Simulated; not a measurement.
# AlNi$_{2}$ at several levels of theory

One geometry, relaxed with PBE, and single points on it; plane waves with PAW potentials, scalar-relativistic unless the row names spin-orbit coupling. Collinear spin, which adds to the cost, in r2SCAN (no moment survived); no spin polarisation in PBE, PBEsol. Meshes are on the primitive cell of 6 atoms. Gaps are the least over mesh and band path; pressure is positive in compression. Smearing is Gaussian, 0.10 eV.

```
Al Ni
1.0
     4.02426    0.00000    0.00000
    -2.01213    3.48511    0.00000
     0.00000    0.00000    4.97081
Al Ni
2 4
Direct
  0.33333 0.66667 0.19316
  0.66667 0.33333 0.80684
  0.33333 0.66667 0.68907
  0.66667 0.33333 0.31093
  0.00000 0.00000 0.50000
  0.00000 0.00000 0.00000
```

```
level cutoff (eV) k mesh gap (eV) pressure (GPa) rough cost with bands (core-min)
  PBE          420  12×12×8         0             0.0                                 3
```

**Question.** What do r2SCAN, PBEsol give on the same cell?

**Answer.**
```
 level cutoff (eV) k mesh gap (eV) pressure (GPa) rough cost with bands (core-min)
r2SCAN          500  12×12×8         0            -6.2                                13
PBEsol          420  12×12×8         0            -6.6                                 3
```

Hardware used for the timed runs behind this: one thread of AMD EPYC (Zen 3). The hosts were shared, and the program was a development build.
